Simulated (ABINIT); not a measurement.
Write the native input for ABINIT 10.8.3 (patched build) that does the following.

| Quantity | Value |
| --- | --- |
| Task | single point |
| Functional | PBE |
| Potentials or basis | SPMS NC PBE v1.0 |
| Cutoff | 381 eV |
| k mesh | 8 × 8 × 4 |
| Occupations | fermi-dirac, width 0.05 eV |
| Spin | no spin polarisation |

The system is Si.

```xyz
4
Lattice="3.8313 0.0000 0.0000 -1.9157 3.3180 0.0000 0.0000 0.0000 6.3326" Properties=species:S:1:pos:R:3 pbc="T T T"
Si    1.9157    1.1060    5.9336
Si    0.0000    2.2120    2.7673
Si    1.9157    1.1060    3.5653
Si    0.0000    2.2120    0.3990
```

This isn't the form of Si at room conditions, which is diamond.

One way to write it, as run:

run.abi

```
# Pseudopotentials
pp_dirpath "./"
pseudos "14_Si_4_1.9_1.9_pbe_n_v1.0.psp8"

# Structure
acell 3*1.0 Angstrom
rprim
     3.8313174605     0.0000000000     0.0000000000
    -1.9156587303     3.3180182508     0.0000000000
     0.0000000000     0.0000000000     6.3326220002
ntypat 1
znucl 14
natom 4
typat 1 1 1 1
xred
     0.6666666667     0.3333333333     0.9369905000
     0.3333333333     0.6666666667     0.4369905000
     0.6666666667     0.3333333333     0.5630095000
     0.3333333333     0.6666666667     0.0630095000

# Plane-wave basis
ecut 14.0

# k points
kptopt 1
ngkpt 8 8 4
nshiftk 1
shiftk 0.0 0.0 0.0

# Exchange and correlation
ixc 11

# Bands and occupations
nband 12
occopt 3
tsmear 0.05 eV

# SCF cycle
nstep 100
tolvrs 1.0e-10

# Output
iomode 3
prtwf 0
prtden 0
prteig 0
prtebands 0
enunit 2
```

Potentials or basis: SPMS NC PBE v1.0.

Launch:

```console
$ abinit run.abi > log 2>&1
```

Results of the run:

```yaml
Pressure: 1.3 GPa
Largest_force: 0.007 eV/Å
Band_gap_on_the_k_mesh: 0.42 eV, indirect (least direct gap 1.02 eV)
Valence_electrons_inside_the_program's_atomic_spheres: Si 1.78, 1.77 (radii [1.0584] Å)
```

Wall time 12 s on 1 thread of Arm Neoverse V1 (shared host), peak memory 0.06 GiB.
